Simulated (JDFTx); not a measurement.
Runs of JDFTx 1.7.0 (patched build) on GaP. Symmetry: P6_3mc, No. 186, hexagonal system. The conventional cell has a = 3.842 Å, b = 3.842 Å, c = 6.333 Å, α = 90.00°, β = 90.00°, γ = 120.00°. Ga (site symmetry 3m) has 4 P at 2.36 to 2.37 Å as nearest neighbours. Around P (site symmetry 3m) lie 4 Ga at 2.36 to 2.37 Å. Measurements of this composition are mostly on another form, of space group No. 216.

| task | level | potentials or basis | cell | k mesh | smearing | localization measure | trial orbitals | first band | N wannier | max SCF steps | mesh quality | gap on the mesh (eV) | pressure (GPa) | relaxed volume (Å³/atom) | largest force (eV/Å) |
| --- | --- | --- | --- | --- | --- | --- | --- | --- | --- | --- | --- | --- | --- | --- | --- |
| single point | PBEsol | PseudoDojo-SR-PBEsol-0.4.1-standard | as given | 8 × 8 × 4 | fermi-dirac 0.05 eV | - | - | - | - | 100 | not flagged | 1.27 | -0.5 | - | - |
| single point | BLYP | PseudoDojo-SR-PBE-0.5-standard | as given | 8 × 8 × 4 | fermi-dirac 0.05 eV | - | - | - | - | 100 | not flagged | 1.37 | 6.1 | - | 0.01 |
| relaxation of cell and atoms | RPBE | PseudoDojo-SR-PBE-0.5-standard with smoothed tails | relaxed | 6 × 6 × 3 | fermi-dirac 0.05 eV | - | - | - | - | 100 | not flagged | 1.33 | 0.0 | (a) | - |
| single point | PBE | PseudoDojo-SR-PBE-0.5-standard | as given | 5 × 5 × 3 | fermi-dirac 0.05 eV | - | - | - | - | 100 | coarse | (c) | 2.7 | - | 0.01 |
| relaxation of cell and atoms | LDA | PseudoDojo-SR-LDA-0.4.1-standard | relaxed | 6 × 6 × 3 | fermi-dirac 0.05 eV | - | - | - | - | 100 | not flagged | 1.29 | 0.0 | (b) | - |

Alike in all rows: no spin polarisation; cutoff (eV) 1088.

Task: Estimate the missing entries.

Result: (a) 21.43; (b) 19.54; (c) 1.36.

Caveats: an odd mesh through Γ misses points on the zone boundary, where band edges often lie (some runs); the potentials were made for another functional, which shifts forces and pressure (some runs).

A k mesh can miss the band edges, and the runs leave out spin-orbit coupling on Ga.

Wall times with 4 atoms in the input: PBE single point, 1.7 min; PBEsol single point, 4.8 min; BLYP single point, 4.8 min; RPBE cell relaxation, 7.1 min; LDA cell relaxation, 7.1 min. They ran on one thread of various Arm Neoverse and Intel Xeon processors. Launch command: `jdftx -c 1 -i GaP.in -o GaP.out`. The times give a sense of scale, and aren't a controlled comparison. The hosts were shared, so the times are rough.
